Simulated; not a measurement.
The system is ZrO2.

```
Zr O
1.0
     5.26000    0.00000    0.00000
     0.00000    5.06800    0.00000
     0.00000    0.00000    5.07700
Zr O
4 8
Direct
  0.53000 0.73300 0.25000
  0.47000 0.26700 0.75000
  0.03000 0.26700 0.25000
  0.97000 0.73300 0.75000
  0.72900 0.46300 0.50000
  0.27100 0.53700 0.00000
  0.22900 0.53700 0.50000
  0.77100 0.46300 0.00000
  0.86100 0.93200 0.39400
  0.13900 0.06800 0.89400
  0.36100 0.06800 0.39400
  0.63900 0.93200 0.89400
```

Measurements of this composition are mostly on another form, of space group No. 14.

Program: an electronic-structure code. Alike in all runs: task band structure; potentials or basis all-electron LAPW, scalar-relativistic; no spin polarisation; cell as given; k mesh 5 × 5 × 5; cutoff (eV) 334; smearing fermi-dirac 0.05 eV; basis error allowed 0.002 eV/atom.

Task: Order these runs on this cell by their pressure, lowest first.
A. level r2SCAN
B. level PBEsol
C. level LDA

Result: C (-6.3 GPa), B (-1.0 GPa), A (2.4 GPa).

Runs at the PBE level aren't shown here.

Wall times with 12 atoms in the input: LDA band structure, 67 s; PBEsol band structure, 71 s; r2SCAN band structure, 74 s. They ran on 8 threads of Intel Xeon at 2.7 GHz. Each time covers all that its run computed. The hosts were shared, and the program was a development build.
